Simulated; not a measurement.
¹⁷⁵Lu NMR of the central transition in Lu2CdSe4

Cell: a Materials Project structure (computed, not necessarily an observed phase).

Space group Fd-3m:1 (No. 227); a = 11.5411 Å.

| site | Wyckoff | site symmetry | x | y | z |
| --- | --- | --- | --- | --- | --- |
| Lu | 16c | .-3m | 0.6250 | 0.3750 | 0.8750 |
| Cd | 8b | -43m | 0.2500 | 0.2500 | 0.7500 |
| Se | 32e | .3m | 0.3830 | 0.6170 | 0.1170 |

One atom of each set is listed; the run and its k-mesh use a cell of 14 atoms with edges of 8.16, 8.16, 8.16 Å.

Level of theory: DFT, r2SCAN, plane waves and PAW, scalar-relativistic, 500 eV cutoff, Γ-centred 4×4×4 k-points, Fermi–Dirac smearing 0.02 eV.

¹⁷⁵Lu has I = 7/2 and Q = 3490 mb (Pyykkö 2018); at 23.5 T its Larmor frequency is ν₀ = 114.2 MHz (from the bare nuclear moment; shielding lowers the observed one by a per cent or two). Only the quadrupole interaction is simulated: positions count from each site's isotropic chemical shift, and J coupling is left out, as are shift anisotropy and dipolar coupling, which fast spinning averages.

Simulated pattern of one Lu site (fast magic-angle spinning, Gaussian broadening 0.04 kHz):

```json
{"offset (kHz)": "-1.544", "height": "0"}
{"offset (kHz)": "-1.498", "height": "1"}
{"offset (kHz)": "-1.453", "height": "4"}
{"offset (kHz)": "-1.407", "height": "4"}
{"offset (kHz)": "-1.362", "height": "4"}
{"offset (kHz)": "-1.316", "height": "5"}
{"offset (kHz)": "-1.271", "height": "5"}
{"offset (kHz)": "-1.225", "height": "5"}
{"offset (kHz)": "-1.180", "height": "5"}
{"offset (kHz)": "-1.134", "height": "5"}
{"offset (kHz)": "-1.089", "height": "5"}
{"offset (kHz)": "-1.044", "height": "6"}
{"offset (kHz)": "-0.998", "height": "6"}
{"offset (kHz)": "-0.953", "height": "27"}
{"offset (kHz)": "-0.907", "height": "77"}
{"offset (kHz)": "-0.862", "height": "50"}
{"offset (kHz)": "-0.816", "height": "40"}
{"offset (kHz)": "-0.771", "height": "36"}
{"offset (kHz)": "-0.725", "height": "33"}
{"offset (kHz)": "-0.680", "height": "32"}
{"offset (kHz)": "-0.634", "height": "32"}
{"offset (kHz)": "-0.589", "height": "31"}
{"offset (kHz)": "-0.544", "height": "32"}
{"offset (kHz)": "-0.498", "height": "33"}
{"offset (kHz)": "-0.453", "height": "34"}
{"offset (kHz)": "-0.407", "height": "37"}
{"offset (kHz)": "-0.362", "height": "41"}
{"offset (kHz)": "-0.316", "height": "48"}
{"offset (kHz)": "-0.271", "height": "66"}
{"offset (kHz)": "-0.225", "height": "100"}
{"offset (kHz)": "-0.180", "height": "17"}
{"offset (kHz)": "-0.134", "height": "0"}
```

**Question.** Which |C_Q| and η does the pattern imply?

**Answer.** The pattern spans 1.27 kHz before broadening and its centre of gravity is at -0.594 kHz, which fixes P_Q; the places of the horns and steps fix η. That gives P_Q = 5.16 MHz, |C_Q| = 5.16 MHz and η = 0.00. The sign of C_Q can't be read from the pattern.

An axis of threefold or higher order runs through Lu, so V_zz lies along it and η is zero.

Without spin–orbit coupling the gradients at and beside Lu can be off by some per cent, at some sites by more.

Hardware: 1 thread of Arm Neoverse N1 (aarch64; 8 cores open to the job, memory cap 2.5 GiB, no GPU), a shared host with a load of 0.5 a core. Wall time 3.2 min, CPU time 3.2 min, peak memory 1.8 GiB.
